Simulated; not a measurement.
A plane-wave DFT run (scalar-relativistic PAW potentials unless the input names others): input and command.

```yaml
crystal:
  lattice:
    - [4.1492695753, 0.0, 0.0]
    - [-2.0746347876, 3.5933728594, 0.0]
    - [0.0, 0.0, 4.3647613332]
  atoms:
    - { symbol: Ca, position: [0.6666666667, 0.3333333333, 0.0], spin: 2.0 }
    - { symbol: Ga, position: [0.0, 0.0, 0.5] }
    - { symbol: Si, position: [0.3333333333, 0.6666666667, 0.5] }
basis:
  ecutwfc: 420
kpoints:
  mp_grid: { grid: [9, 9, 8] }
hamiltonian:
  xc: pbe
scf:
  occupations: { method: gaussian, width: 0.15 }
  max_iter: 60
output:
  forces: true
  eigenvalues: true
  stress: true
```

```bash
dft run input.yaml --threads 1 --pin off --max-ram 2560MiB --backend cpu --events-out ev --progress --plain --runs-dir out
```

Task: What will the program do with this input?

Result: The program refuses it, because of a moment without spin polarisation (crystal.atoms[0].spin: not typed → 2.0). Without that key it is accepted.

Abridged log:
```
Error: inconsistent input (magnetization.spin_polarized): false but per-atom `spin:`, `per_species`, `initial_magnetization`, `magnetic_field`, or `spin_locking` is set
```